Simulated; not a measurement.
## Electric field gradients in ZnPt

All numbers below come from DFT PBEsol, scalar-relativistic, plane waves, PAW. Settings: 420 eV plane-wave cutoff, Γ-centred 14×14×12 mesh, Fermi-Dirac smearing of 0.15 eV. No spin polarisation.

The cell, relaxed at this level:
```yaml
crystal:
  lattice:
    - [2.83254, 0.00000, 0.00000]
    - [0.00000, 2.83254, 0.00000]
    - [0.00000, 0.00000, 3.48024]
  atoms:
    - { symbol: Zn, position: [0.50000, 0.50000, 0.50000] }
    - { symbol: Pt, position: [0.00000, 0.00000, 0.00000] }
```

In a metal these results depend on the k mesh and the smearing. Spin–orbit coupling is left out, which matters for gradients at heavy nuclei.

Give V_zz (10²¹ V/m²) and the asymmetry η at each distinct site.

## Answers

```tsv
atom	V_zz	η
Zn (atom 1)	-2.27	0.00
Pt (atom 2)	16.43	0.00
```

Cost: 1 run of about 0.099 core-minutes, on Arm Neoverse V2 (shared hosts).